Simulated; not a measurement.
# CaNi3 under changes of volume

One of the cells (14.297 Å³/atom); the others are scaled copies at fixed shape and fractional positions:

```
CELL_PARAMETERS angstrom
2.48857 1.43678 7.99706
-2.48857 1.43678 7.99706
0.00000 -2.87355 7.99706
ATOMIC_POSITIONS crystal
Ni 0.50000 0.50000 0.50000
Ni 0.33253 0.33253 0.33253
Ni 0.66747 0.66747 0.66747
Ni 0.58020 0.08266 0.58020
Ni 0.58020 0.58020 0.08266
Ni 0.08266 0.58020 0.58020
Ni 0.41980 0.91734 0.41980
Ni 0.41980 0.41980 0.91734
Ni 0.91734 0.41980 0.41980
Ca 0.00000 0.00000 0.00000
Ca 0.14031 0.14031 0.14031
Ca 0.85969 0.85969 0.85969
```

The cell is a database's computed one.

- Program: an electronic-structure code
- Functional: LDA
- Potentials or basis: built-in PAW
- Cutoff: 420 eV (not typed: the program's choice for these potentials)
- k mesh: 6 × 6 × 6
- Occupations: fermi-dirac, width 0.05 eV
- Spin: collinear spin, ferromagnetic start
- Starting moments: [1.0, 1.0, 1.0, 1.0, 1.0, 1.0, 1.0, 1.0, 1.0, 0.0, 0.0, 0.0] μB

| volume (Å³/atom) | energy over the lowest point (meV/atom) | pressure (GPa) | moment (μB per cell) | largest force (eV/Å) |
| --- | --- | --- | --- | --- |
| 13.439 | 0.00 | -1.3 | 1.43 | 0.024 |
| 13.725 | 4.72 | -4.0 | 1.60 | 0.039 |
| 14.011 | 13.99 | -6.4 | 1.75 | 0.086 |
| 14.297 | 27.30 | -8.5 | 1.88 | 0.128 |
| 14.583 | 44.21 | -10.4 | 1.99 | 0.166 |
| 14.869 | 64.30 | -12.1 | 2.10 | 0.201 |
| 15.155 | ? | ? | ? | ? |

What does the run at 15.155 Å³/atom give?

Energy over the lowest point 87.21 meV/atom; pressure -13.5 GPa; moment 2.19 μB per cell; largest force 0.231 eV/Å.

Worked out: A Birch-Murnaghan fit of order 3 (a polynomial in V^(-2/3)) to the other rows has its minimum at 13.32 Å³/atom, just outside them, with B0 = V·E''(V) = 140 GPa and B' = 4.5 at fixed shape and positions, which overstates the stiffness. It gives 87.22 meV/atom at 15.155 Å³/atom, against the run's 87.21, and -dE/dV = -13.6 GPa, against -13.5. A parabola through the other rows of the moment, of slope 0.263 μB per Å³/atom there, extrapolates to 2.18 μB, against the run's 2.19.

Energies are extrapolated to zero smearing.

Caveats: the PAW data sets come from PBE, with cores solved anew for the run's functional, which leaves a small shift of forces and pressure.

Time and hardware: 7 timed runs behind this (LDA single point; inputs of 12 atoms) needed 90 s to 2.4 min of wall time each (median 98 s), on 2 threads of Arm Neoverse V1. Launch command: `dft run input.yaml --threads 2 --pin off --max-ram 5120MiB --backend cpu --events-out ev --progress --plain --runs-dir out`. The hosts were shared, and the program was a development build.
